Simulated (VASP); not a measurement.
# SiO₂: relaxation of the atoms

SiO₂, P1 (no. 1), 9 atoms in the cell. PBE; PAW potentials Si, O (PBE set).

What the run is for: geometry.

## Input

INCAR:
```
SYSTEM = SiO2
GGA      = PE             ! functional
ISMEAR   = 0              ! smearing method
SIGMA    = 0.03           ! smearing width, eV
LWAVE    = .False.        ! write WAVECAR
LCHARG   = .False.        ! write CHGCAR
ISIF     = 2              ! what is computed and relaxed
NSW      = 120            ! ionic steps
PREC     = Accurate       ! precision mode
LASPH    = .True.         ! aspherical terms in the spheres
LREAL    = .False.        ! projectors in reciprocal space
ALGO     = Normal         ! electronic algorithm
EDIFF    = 1E-7           ! SCF threshold, eV
NELM     = 120            ! most SCF steps
GGA_COMPAT= .False.      
IBRION   = 2              ! ionic algorithm
EDIFFG   = -0.005         ! ionic threshold
NELMIN   = 4            
ENCUT    = 640            ! plane-wave cutoff, eV
EFERMI   = MIDGAP       
KPAR     = 8             
```

KPOINTS:
```
Automatic mesh
0
Gamma
  5 5 4
  0 0 0
```

POSCAR:
```
SiO2
1.0
    5.0605222284      0.0000000000      0.0000000000
   -2.5302611142      4.3825408062      0.0000000000
    0.0000000000      0.0000000000      5.5413533100
Si O
3 6
Direct
    0.5023910000      0.0048340000     -0.0048940000
    0.5067950000      0.4988700000      0.6634620000
    0.0033870000      0.5027940000      0.3315140000
    0.2055990000      0.7933600000      0.1632890000
    0.2024970000      0.4136510000      0.5008010000
    0.4212180000      0.2125710000      0.8389970000
    0.7922910000      0.2080170000      0.1713040000
    0.7813500000      0.5749300000      0.4977550000
    0.5833550000      0.7923220000      0.8406190000
```

Commands:
```
cat potpaw_PBE.64/Si/POTCAR potpaw_PBE.64/O/POTCAR > POTCAR
mpirun -np 8 vasp_std > vasp.out
```

## Result

- Ionic steps: 26
- SCF steps in all: 191

Ionic steps:

| Step | Energy (eV) | Largest force (eV/A) | SCF steps |
|---|---|---|---|
| 1 | -70.90935 | 3.2535 | 16 |
| 2 | -69.48570 | 8.5193 | 12 |
| 3 | -71.08621 | 0.5907 | 12 |
| 4 | -71.08630 | 0.5558 | 6 |
| 5 | -71.09371 | 1.0780 | 11 |
| 6 | -71.10129 | 0.4408 | 9 |
| 7 | -71.11647 | 0.3319 | 10 |
| 8 | -71.11648 | 0.3400 | 5 |
| 9 | -71.11536 | 0.4548 | 10 |
| 10 | -71.12108 | 0.1151 | 9 |
| 17 | -71.12208 | 0.0674 | 6 |
| 18 | -71.12220 | 0.0353 | 6 |
| 19 | -71.12221 | 0.0224 | 5 |
| 20 | -71.12224 | 0.0172 | 5 |
| 21 | -71.12225 | 0.0247 | 5 |
| 22 | -71.12227 | 0.0190 | 5 |
| 23 | -71.12229 | 0.0158 | 6 |
| 24 | -71.12230 | 0.0056 | 5 |
| 25 | -71.12230 | 0.0052 | 4 |
| 26 | -71.12230 | 0.0033 | 4 |

VASP 6.6.1 took 406 s on 8 cores (Intel Xeon Platinum 8488C (Sapphire Rapids)), a shared host.
